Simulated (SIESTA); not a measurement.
## PdPt in SIESTA: the effect of Hubbard term

Slab: PdPt, a slab with vacuum.

```xyz
6
Lattice="2.7668 0.0000 0.0000 -1.3834 2.3961 0.0000 0.0000 0.0000 26.4009" Properties=species:S:1:pos:R:3 pbc="T T T"
Pt    0.0000    1.5974    7.5000
Pd    1.3834    0.7987    9.7802
Pt    0.0000    0.0000   12.0604
Pd    0.0000    1.5974   14.3406
Pt    1.3834    0.7987   16.6207
Pd    0.0000    0.0000   18.9009
```

Alike in all runs:

```yaml
Program: SIESTA 5.4.2
Task: band structure
Functional: PBE
Potentials_or_basis: PseudoDojo 0.4 standard (PBE files)
Basis: DZP (energy shift 0.003 Ry; two zetas on semicore shells)
Grid_cutoff: 800 Ry
Energy_shift: 0.003 Ry
k_mesh: 11 × 11 × 1
Occupations: fermi-dirac, width 0.05 eV
Spin: no spin polarisation
dipole_correction: yes
Hubbard_projector_method: 1
U_from_the_first_cycle: yes
```

```tsv
Hubbard term	largest force (eV/Å)
none	0.39
Pd d U = 2 eV, Pt d U = 2 eV	?
Pd d U = 4 eV, Pt d U = 4 eV	0.31
Pd d U = 6 eV, Pt d U = 6 eV	0.28
```

Q: What does the run with Hubbard term Pd d U = 2 eV, Pt d U = 2 eV give?

A: Largest force 0.35 eV/Å.

Worked out: A straight line through the other rows of the largest force, of slope -0.0186 eV/Å per eV, gives 0.35 eV/Å, against the run's 0.35.

Caveats: U without spin polarisation on a metal has little footing (some runs); the U is typed as a test and isn't derived for this compound (some runs).

Wall time of the runs with 6 atoms in the input: PBE band structure, 4.8 min; PBE+U band structure (3 runs), 9.6 to 12 min each. They ran on one thread of Arm Neoverse V2. Launch command of the longest: `siesta < PdPt.fdf > PdPt.out 2>&1`. The times give a sense of scale, and aren't a controlled comparison. The hosts were shared, so the times are rough.
